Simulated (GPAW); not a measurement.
Runs of GPAW 26.7.0 on BAs. Symmetry: F-43m, No. 216, cubic system. Conventional cell: a = 4.777 Å, b = 4.777 Å, c = 4.777 Å, α = 90.00°, β = 90.00°, γ = 90.00°. Around As (site symmetry -43m) lie 4 B at 2.07 Å. B (site symmetry -43m) is surrounded by 4 As at 2.07 Å. 

| task | level | potentials or basis | spin | cell | k mesh | cutoff (eV) | smearing | hybrids on these orbitals | oneshot functional | response ecut | frequency | extrapolate | gap on the mesh (eV) | pressure (GPa) | V0 of scaled cells (Å³/atom) | relaxed volume (Å³/atom) | B0 (GPa) |
| --- | --- | --- | --- | --- | --- | --- | --- | --- | --- | --- | --- | --- | --- | --- | --- | --- | --- |
| one-shot levels of the hybrid HSE06 | LDA | the program's PAW data sets (release 1.2.1) made for this functional, pw | off | as given | 6 × 6 × 6 | 600 | fermi-dirac 0.05 eV | ["HSE06", "B3LYP", "YS-PBE0"] | HSE06 | - | - | - | 1.23 | -3.4 | - | - | - |
| band structure | LDA | JTH PAW 2.0, LDA, pw | off | as given | 8 × 8 × 8 | 800 | fermi-dirac 0.05 eV | - | - | - | - | - | (b) | -4.3 | - | - | - |
| band structure | revTPSS | GPAW PAW data sets (gpaw-data 1.2.1), pw | SOC, no magnetisation | as given | 8 × 8 × 8 | 800 | fermi-dirac 0.05 eV | - | - | - | - | - | 1.03 | 0.5 | - | - | - |
| relaxation of cell and atoms | PBEsol | PAW data sets generated in the run's folder for this functional, pw | off | relaxed | 10 × 10 × 10 | 800 | fermi-dirac 0.05 eV | - | - | - | - | - | 1.08 | -0.2 | - | 13.62 | - |
| single point | PBEsol | PAW data sets generated in the run's folder for this functional, pw | off | atoms moved at random, drawn with an rms of 0.05 Å | 10 × 10 × 10 | 800 | fermi-dirac 0.05 eV | - | - | - | - | - | 0.55 | 0.0 | - | - | - |
| equation of state | BP86+D3(BJ) | PAW data sets generated in the run's folder for this functional, pw | off | as given | 8 × 8 × 8 | 800 | fermi-dirac 0.05 eV | - | - | - | - | - | - | - | 13.28 | - | 146 |
| relaxation of cell and atoms | PBEsol+D3(BJ)+ATM | PAW data sets generated in the run's folder for this functional, pw | off | relaxed | 10 × 10 × 10 | 800 | fermi-dirac 0.05 eV | - | - | - | - | - | 1.06 | 0.1 | - | (a) | - |
| equation of state | BLYP+D3 | PAW data sets generated in the run's folder for this functional, pw | off | as given | 8 × 8 × 8 | 800 | fermi-dirac 0.05 eV | - | - | - | - | - | - | - | 14.06 | - | 123 |
| relaxation of cell and atoms | PBEsol+D4 | PAW data sets generated in the run's folder for this functional, pw | off | relaxed | 10 × 10 × 10 | 800 | fermi-dirac 0.05 eV | - | - | - | - | - | 1.06 | 0.0 | - | (c) | - |
| relaxation of cell and atoms | PBEsol+D3(BJ) | PAW data sets generated in the run's folder for this functional, pw | off | relaxed | 10 × 10 × 10 | 800 | fermi-dirac 0.05 eV | - | - | - | - | - | 1.06 | 0.1 | - | 13.28 | - |

Problem. Estimate the missing entries.

Solution. (a) 13.33; (b) 1.15; (c) 13.36.

Caveats: the real-space grid changes only in steps as the cell moves (some runs); the cutoff is short for stress and forces, so pressures can be off by a GPa or more (some runs); energy and the plain gap are those of the semilocal run (some runs); the hybrids' values are one shot on its orbitals and mesh (some runs); the program truncates these outside data sets (some runs); spin-orbit coupling was added after a scalar SCF, so levels and gaps hold it while energy, forces, pressure and moments don't (some runs); this program's spin-orbit splittings come out too wide for heavy elements (some runs).

A k mesh can miss the band edges, and rows without SOC leave out spin-orbit coupling on As.

The runs don't all hold the same shells in valence.

Runs at the PBE level aren't shown here.

Run times: 10 timed runs behind this (inputs of 2 atoms) needed 29 s to 3 min of wall time each (median 51 s), on one thread of Arm Neoverse V1 or Intel Xeon Platinum 8488C (Sapphire Rapids). Among them: PBEsol cell relaxation, 29 s; LDA band structure, 35 s; BLYP+D3 equation of state, 45 s; BP86+D3(BJ) equation of state, 55 s; revTPSS band structure, 94 s; PBEsol single point, 2.5 min. This isn't a like-for-like benchmark. The hosts were shared with other jobs.
